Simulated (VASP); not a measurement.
Wanted: the native input for a VASP 6.6.1 run.

```
Task                   : relaxation of cell and atoms
Functional             : PBEsol
Dispersion             : rVV10
Potentials or basis    : VASP PAW PBE potentials, release 64 (Ag, Ga_d, S)
Cutoff                 : 600 eV
k mesh                 : 5 × 5 × 5
Occupations            : fermi-dirac, width 0.05 eV
Spin                   : no spin polarisation
Further INCAR settings : ALGO = Normal; EDIFF = 1e-06; IBRION = 2; EDIFFG = -0.01; NSW = 60; ISIF = 3
```

The structure of GaAgS2 lies in POSCAR:

```
GaAgS2
1.0
   -2.8770000000      2.8770000000      5.1475000000
    2.8770000000     -2.8770000000      5.1475000000
    2.8770000000      2.8770000000     -5.1475000000
Ag Ga S
2 2 4
Direct
    0.7500000000      0.2500000000      0.5000000000
    0.0000000000      0.0000000000      0.0000000000
    0.2500000000      0.7500000000      0.5000000000
    0.5000000000      0.5000000000      0.0000000000
    0.1790000000      0.6250000000      0.0540000000
    0.8750000000      0.8210000000      0.4460000000
    0.5710000000      0.1250000000      0.9460000000
    0.3750000000      0.4290000000      0.5540000000
```

One way to write it, as run:

INCAR

```
SYSTEM = GaAgS2
PREC = Accurate ; ENCUT = 600
EDIFF = 1E-6 ; ISMEAR = -1
SIGMA = 0.05 ; LREAL = .FALSE.
LASPH = .TRUE. ; NELM = 60
ALGO = Normal ; ISIF = 3
LWAVE = .FALSE. ; LCHARG = .FALSE.
GGA = PS ; LUSE_VDW = .TRUE.
IVDW_NL = 2 ; BPARAM = 20.0
CPARAM = 0.0093 ; IBRION = 2
NSW = 60 ; EDIFFG = -0.01
```

KPOINTS

```
regular mesh
0
G
  5 5 5
  0 0 0
```

Potentials or basis: VASP PAW PBE potentials, release 64 (Ag, Ga_d, S).

Command:

```console
$ cat potpaw_PBE.64/Ag/POTCAR potpaw_PBE.64/Ga_d/POTCAR potpaw_PBE.64/S/POTCAR > POTCAR
$ mpirun -np 1 vasp_std > vasp.out
```

It gave:

```
Relaxed volume                         : 20.79 Å³/atom
Relaxed cell                           : a = 6.574 Å, b = 6.574 Å, c = 6.574 Å, α = 129.18°, β = 129.18°, γ = 74.71°
Space group after relaxing (to 0.05 Å) : I-42d (No. 122)
Energy gained by relaxing              : 37.9 meV/atom
Ionic steps                            : 12
Pressure after relaxing                : 0.1 GPa
Largest force after relaxing           : 0.004 eV/Å
Band gap on the k mesh                 : 0.96 eV, direct
```

Caveat: the PAW data sets were made with another functional, which shifts forces and pressure a little.

Wall time 43 min on 1 thread of Intel(R) Xeon(R) Platinum 8559C (Emerald Rapids), on a shared host, peak memory 1 GiB.
